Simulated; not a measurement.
Runs of the program on La. It takes space group P6_3/mmc (No. 194, hexagonal). The conventional cell has a = 3.750 Å, b = 3.750 Å, c = 6.070 Å, α = 90.00°, β = 90.00°, γ = 120.00°. La (site symmetry -6m2) is surrounded by 12 La at 3.73 to 3.75 Å. This isn't the form of La at room conditions, which is double hcp.

```csv
level,gap on the mesh (eV),pressure (GPa),relaxed volume (Å³/atom)
PBEsol+D4,none,0.0,33.45
PBEsol+D3(BJ),none,0.0,30.87
PBEsol,none,0.0,(a)
PBEsol+D3(BJ)-ATM,none,0.0,31.28
```

Alike in all rows: task relaxation of cell and atoms; potentials or basis built-in PAW; no spin polarisation; cell relaxed; k mesh 8 × 8 × 5; cutoff (eV) 420; smearing fermi-dirac 0.05 eV.

Problem. Fill in the values left out.

Solution. (a) 34.77.

Caveats: the plane-wave basis is chosen anew once the cell has moved, so the energies of steps on either side of that aren't comparable; the PAW data sets come from PBE, with cores solved anew for the run's functional, which leaves a small shift of forces and pressure; pairwise dispersion overbinds metals, which lowers pressure and volume (some runs); the volume moved by over 15 % (some runs).

A k mesh can miss the band edges, and the runs leave out spin-orbit coupling on La.

A gap of «none» marks a metal or a gap under the smearing width.

Cost: 4 timed runs behind this (inputs of 2 atoms) took 4.8 to 7.2 s of wall time each, on 2 threads of Arm Neoverse V2. Of these: PBEsol cell relaxation, 4.8 s; PBEsol+D3(BJ) cell relaxation, 7 s; PBEsol+D4 cell relaxation, 7.1 s. Each time covers all that its run computed. The hosts were shared, and the program was a development build.
